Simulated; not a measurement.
# AlGaP2: from supercell energies to defect levels (C interstitial)

These are results of DFT PBE, scalar-relativistic, plane waves, PAW, not measurements. (420 eV cutoff, 2×2×2 k-mesh, shifted by half a step, Gaussian smearing of 0.01 eV, collinear spin in charge +1, +3 alone)

Host crystal, relaxed:

```
Al Ga P
1.0
     3.89608    0.00000    0.00000
     0.00000    3.89608    0.00000
     0.00000    0.00000    5.50200
Al Ga P
1 1 2
Direct
  0.50000 0.50000 0.50000
  0.00000 0.00000 0.00000
  0.00000 0.50000 0.25116
  0.50000 0.00000 0.74884
```

The C interstitial was set at (0.500, 0.500, 0.000) of the host cell, in a supercell of 32 sites (668 Å³), relaxed at fixed cell in each charge q, from a start with the atoms near it displaced at random. In charges +3, +2, +1, 0 some atom moved by up to 1.7 Å, so the relaxed defect can differ in kind from the start: near the site, 4 P at 2.39 Å, 2 Al at 2.75 Å, 4 Ga at 2.75 Å became 2 P at 1.73 Å, 1 Ga at 1.99 Å (charge +3); 2 P at 1.77 Å, 1 Ga at 1.93 Å (charge +2); 2 P at 1.79 Å, 1 Ga at 1.90 Å (charge +1); 2 P at 1.80 Å, 1 Ga at 1.90 Å (charge 0). The host's Kohn–Sham gap is 1.63 eV and its static dielectric constant 11.6 (mean). For each charge: the supercell's free energy over the neutral one with q electrons exchanged at the valence band top, F(q) − F(0) + qE_v; the image-charge term; and the term that aligns the potential far from the defect with the host's.

| q | F(q) − F(0) + qE_v (eV) | image charge (eV) | alignment (eV) |
| --- | --- | --- | --- |
| +3 | -1.627 | 1.846 | 0.035 |
| +2 | -1.655 | 0.821 | 0.075 |
| +1 | -1.100 | 0.205 | 0.092 |
| 0 | 0.000 | 0.000 | 0.000 |

Problem. Add the terms and find the levels between neighbouring charges, ε(q/q′) = [A(q′) − A(q)]/(q − q′), with and without the two corrections.

Solution. A(q): 0.255 eV for +3, -0.759 eV for +2, -0.803 eV for +1, 0.000 eV for 0.
```tsv
level	corrected (eV over E_v)	uncorrected (eV)
(+3/+2)	-1.01	-0.03
(+2/+1)	-0.04	0.55
(+1/0)	0.80	1.10
```

As a check, a point charge in a simple cubic cell of this volume has q²αe²/(2εL) = 0.202 q² eV (e² = 14.40 eV Å, α = 2.837, L = 8.74 Å); the shape of the real cell can change it somewhat. The term grows as q², so it pushes donor levels down and acceptor levels up. The program doubts the alignment for q = +2, +1, so levels beside it are uncertain by about that term.

Problem. Which of these charges is lowest with the Fermi level at the valence band top, at mid-gap and at the conduction band bottom?

Solution. The line A(q) + qE_F that lies lowest gives the charge: +1 at E_F = 0.00 eV, 0 at E_F = 0.82 eV, 0 at E_F = 1.63 eV. (+3/+2) and (+2/+1) fall outside this Kohn–Sham gap, so the change of charge isn't reached within it; the real gap is usually wider and may hold a localised level, while a level that comes from a carrier in the host's bands only marks the band edge and moves with it. In charge +3 the cell has partly filled levels, from a carrier spread over the host's bands, a defect level that the small cell broadens into a band, or a degenerate defect level, so the levels beside it are doubtful. In charge +3 the extra carrier may sit in the host's bands, sampled away from their edge; a term of -0.99 eV would put the level beside it at that edge (it also undoes corrections that don't apply to a spread carrier) and isn't included above. Charges beyond those computed could lie lower near the band edges.

Problem. The neutral defect forms at 4.61 eV with atoms taken from and returned to the elements. What are the formation energies at those three Fermi levels, and what share of sites would hold the defect at 1200 K with E_F at mid-gap, if the host still stood at that temperature?

Solution. E_f = E_f(0) + A(q) + qE_F = 3.81, 4.61, 4.61 eV. In the dilute limit the share is exp(−E_f/k_BT) = exp(−4.612/0.1034) = 4.3×10⁻²⁰, leaving out degeneracy and vibrational entropy. This is the C-rich limit; a poorer supply of C, or a competing compound of it, raises E_f. The small cell and the narrow Kohn–Sham gap leave errors of tenths of an eV or more, which change the share by orders of magnitude.

Time and hardware: 9 of the runs behind this took 1.9 s to 4 min of wall time each (median 28 s), on 1 to 4 threads of Arm Neoverse V2 or Intel Xeon Platinum 8488C (Sapphire Rapids), where recorded. Among them: PBE single point (32 atoms), 7.1 s on 4 threads; PBE relaxation (4 runs, 33 atoms), 59 s to 4 min each on 4 threads. Launch command of the longest: `dft run input.yaml --threads 4 --pin off --max-ram 10240MiB --backend cpu --events-out ev --progress --plain --runs-dir out`. The times give a sense of scale, and aren't a controlled comparison. Some machines were shared, and the program was a development build.
